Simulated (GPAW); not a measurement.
# CuNi: single point with RPBE

Crystal: CuNi.

```
Cu Ni
1.0
     1.23899    0.71533    4.07152
    -1.23899    0.71533    4.07152
     0.00000   -1.43066    4.07152
Cu Ni
1 1
Direct
  0.00000 0.00000 0.00000
  0.50000 0.50000 0.50000
```

The cell comes from a database or a generator and needn't be the stable form of this composition.

- Program: GPAW 26.7.0
- Task: single point
- Functional: RPBE
- Potentials or basis: the program's PAW data sets (release 1.2.1) made for this functional
- Cutoff: 600 eV
- Basis: pw
- k mesh: 12 × 12 × 12
- Occupations: gaussian, width 0.1 eV
- Spin: collinear spin, ferromagnetic start
- Starting moments: [0.6, 1.0] μB

```json
{"Pressure": "16.3 GPa", "Band gap on the k mesh": "none (metal or under the smearing width)", "Net moment": "0.00 μB per cell"}
```

Stress tensor (GPa, compression positive):
```
16.05  0.00  0.00
 0.00 16.05  0.00
 0.00  0.00 16.90
```

Levels at points of the mesh, in eV from the Fermi level:
Spin up:
```csv
k point,band 10,band 11,band 12,band 13,band 14,band 15,band 16,band 17,band 18,band 19
"(0.00, 0.00, 0.00)",-2.35,-1.37,-1.37,-0.74,-0.27,-0.27,5.34,22.28,23.81,24.43
"(0.50, 0.00, 0.00)",-1.92,-1.38,-0.90,0.09,1.61,2.41,7.82,8.45,13.90,14.43
"(0.50, 0.50, 0.00)",-0.88,-0.69,-0.36,-0.13,0.10,2.07,5.42,8.90,14.41,14.59
"(0.50, 0.50, 0.50)",-1.98,-1.98,-1.69,-1.69,-0.51,-0.51,13.72,14.16,23.71,24.00
```
Spin down:
| k point | band 10 | band 11 | band 12 | band 13 | band 14 | band 15 | band 16 | band 17 | band 18 | band 19 |
| --- | --- | --- | --- | --- | --- | --- | --- | --- | --- | --- |
| (0.00, 0.00, 0.00) | -2.35 | -1.37 | -1.37 | -0.74 | -0.27 | -0.27 | 5.34 | 22.28 | 23.81 | 24.43 |
| (0.50, 0.00, 0.00) | -1.91 | -1.38 | -0.90 | 0.09 | 1.61 | 2.41 | 7.82 | 8.45 | 13.90 | 14.43 |
| (0.50, 0.50, 0.00) | -0.88 | -0.69 | -0.36 | -0.13 | 0.10 | 2.07 | 5.42 | 8.90 | 14.41 | 14.59 |
| (0.50, 0.50, 0.50) | -1.98 | -1.98 | -1.69 | -1.69 | -0.51 | -0.51 | 13.72 | 14.16 | 23.71 | 24.00 |

It took 12 min on 1 thread of Arm Neoverse N1, with other jobs on the host, peak memory 0.31 GiB.

Caveat: with these Cu and Au data sets, volumes or pressures lay over 1.5 % or 2 GPa off other programs in two to four cells of ten; the stock nickel data set gives pressures a few GPa off other programs; so large a pressure means that the cell lies far from this level's equilibrium, or that cutoff or potentials fall short; the program warned that so skewed a cell can give wrong results.
